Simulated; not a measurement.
A surface is cut from this relaxed crystal of SrTiO3:

```cif
data_structure
_symmetry_space_group_name_H-M 'P 1'
_symmetry_Int_Tables_number 1
_cell_length_a 3.9364
_cell_length_b 3.9364
_cell_length_c 3.9364
_cell_angle_alpha 90.000
_cell_angle_beta 90.000
_cell_angle_gamma 90.000
_cell_volume 61.00
loop_
_atom_site_label
_atom_site_type_symbol
_atom_site_fract_x
_atom_site_fract_y
_atom_site_fract_z
_atom_site_occupancy
Sr1 Sr 0.00000 0.00000 0.00000 1
Ti1 Ti 0.50000 0.50000 0.50000 1
O1 O 0.50000 0.00000 0.50000 1
O2 O 0.50000 0.50000 0.00000 1
O3 O 0.00000 0.50000 0.50000 1
```

Miller indices refer to the conventional cell of Pm-3m (No. 221), a = 3.936 Å, b = 3.936 Å, c = 3.936 Å, α = 90.00°, β = 90.00°, γ = 90.00°. The bulk's gap is 1.84 eV.

The (110) slab of 8 planes, 9.7 Å thick with 15 Å of vacuum as cut; outer planes SrTiO (top) and O (bottom).

Method: DFT PBE, scalar-relativistic, plane waves, PAW. Settings: cutoff 420 eV, Γ-centred mesh 7×5×1 on the computed 20-atom cell, Gaussian smearing of 0.05 eV; no spin polarisation. A dipole correction removes the field between periodic images along c.

This cut of an insulator is polar or leaves open shells, so the slab is metallic here; real surfaces compensate by reconstruction or adsorbates. The slab's middle planes relax by over 3 % too, so it holds no bulk-like region.

With the atoms at the bulk's places:

```yaml
Surface_energy_mean_of_both_faces: 3.88 J/m²
Gap_of_the_slab_on_the_mesh: none (metal or semimetal)
Work_function: 3.57 eV (top), 8.76 eV (bottom)
Dipole_of_the_slab_along_+c_per_cell: 0.63 e·Å
```

(1) What changes when all atoms relax within this surface cell and its symmetry?

Spin polarisation was left out, and a magnetic state may lie lower. In some of the runs charge leaks into the vacuum, so their work functions can be off.

## Answers

(1) The energy falls by 2.122 J/m² a face, and the largest move is 1.89 Å.

* Surface energy (mean of both faces): 1.76 J/m²
* Gap of the slab on the mesh: none (metal or semimetal)
* Work function: 1.97 eV (top), 5.73 eV (bottom)
* Dipole of the slab along +c, per cell: 0.46 e·Å

```
plane (bottom to top) atoms spacing to next, bulk (Å) relaxed (Å) change (%) rumpling (Å)
                    1     O2                      1.392        0.948       -31.9         0.000
                    2  SrTiO                      1.392        2.436       +75.0         1.347
                    3     O2                      1.392        1.058       -24.0         0.000
                    4  SrTiO                      1.392        2.360       +69.6         1.047
                    5     O2                      1.392        1.055       -24.2         0.000
                    6  SrTiO                      1.392        2.398       +72.3         1.061
                    7     O2                      1.392        1.054       -24.3         0.000
                    8  SrTiO                                                             1.137
```

Wall time of the runs, where recorded: PBE single point (2 runs, 5 to 20 atoms), 16 to 44 s each on 4 to 8 threads; PBE cell relaxation (5 atoms), 38 s on 8 threads; PBE relaxation (20 atoms), 11 min on 4 threads. They ran on AMD EPYC (Zen 3) or Intel Xeon at 2.7 GHz. Launch command of the longest: `dft run input.yaml --threads 4 --pin off --max-ram 8192MiB --backend cpu --events-out ev --progress --plain --runs-dir out`. The times give a sense of scale, and aren't a controlled comparison. The hosts were shared, and the program was a development build.
